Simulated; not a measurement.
**Ti2O: do energies and stresses tell the same story?**

These are results of an electronic-structure code, DFT PBE+U, scalar-relativistic, plane waves, PAW, not measurements.

Settings: cutoff 420 eV, Γ-centred mesh 18×18×10 on the computed 3-atom cell, Gaussian smearing of 0.10 eV; U_eff Ti 4.00 eV on the d shells (Löwdin-orthogonalised atomic orbitals); no spin polarisation.

Relaxed cell: P-3m1, a = 2.994 Å, b = 2.994 Å, c = 4.887 Å, α = 90.00°, β = 90.00°, γ = 120.00°, 3 atoms in the primitive cell. Whether it is the stable form of this composition wasn't checked.

Energies at zero smearing and pressures from the stress tensor, at volumes with shape and atoms relaxed:
| V (Å³/atom) | E − E(first) (meV/atom) | P (GPa) |
| --- | --- | --- |
| 11.131 | 0.00 | 28.15 |
| 11.510 | -55.87 | 19.33 |
| 11.890 | -92.45 | 11.83 |
| 12.269 | -112.61 | 5.43 |
| 12.648 | -118.78 | 0.00 |
| 13.028 | -113.08 | -4.61 |
| 13.407 | -97.33 | -8.50 |
| 13.913 | -63.53 | -12.67 |

Q: Check P = −dE/dV between neighbouring volumes, and get the bulk modulus from the pressures alone.

A: With 1 eV/Å³ = 160.2 GPa:
```json
{"middle V (Å³/atom)": "11.320", "−ΔE/ΔV (GPa)": "23.590", "mean P (GPa)": "23.742"}
{"middle V (Å³/atom)": "11.700", "−ΔE/ΔV (GPa)": "15.447", "mean P (GPa)": "15.578"}
{"middle V (Å³/atom)": "12.079", "−ΔE/ΔV (GPa)": "8.510", "mean P (GPa)": "8.629"}
{"middle V (Å³/atom)": "12.459", "−ΔE/ΔV (GPa)": "2.606", "mean P (GPa)": "2.717"}
{"middle V (Å³/atom)": "12.838", "−ΔE/ΔV (GPa)": "-2.408", "mean P (GPa)": "-2.303"}
{"middle V (Å³/atom)": "13.218", "−ΔE/ΔV (GPa)": "-6.650", "mean P (GPa)": "-6.554"}
{"middle V (Å³/atom)": "13.660", "−ΔE/ΔV (GPa)": "-10.703", "mean P (GPa)": "-10.586"}
```

The two differ by 0.15 GPa at most. The mean of two end pressures misses the average over a step by about ΔV² P″/12, up to 0.12 GPa here; with that taken off 0.04 GPa remains. The stress is the derivative of the free energy, not of the energy at zero smearing, and with free energies 0.00 GPa remains. Around V = 12.648 Å³/atom, the two neighbours give B = −V ΔP/ΔV = 12.648 × 10.04 / 0.759 = 167.4 GPa, against B0 = 166.0 GPa from the Birch–Murnaghan fit of the energies.

Spin polarisation was left out, and a magnetic state may lie lower.

A ferromagnetic start lost its moments in a first run, so spin was left out; other magnetic orders weren't tried.

Wall times with 3 atoms in the input, where recorded: PBE+U cell relaxation, 34 s on 4 threads of Arm Neoverse V1; PBE+U fixed-volume relaxation (7 runs), 38 to 47 s each on one thread of Intel Xeon 6975P-C (Granite Rapids); PBE+U single point, 47 s on one thread of Intel Xeon 6975P-C (Granite Rapids). Launch command of the longest: `dft run input.yaml --threads 1 --pin off --max-ram 2560MiB --backend cpu --events-out ev --progress --plain --runs-dir out`. The times give a sense of scale, and aren't a controlled comparison. The hosts were shared, and the program was a development build.
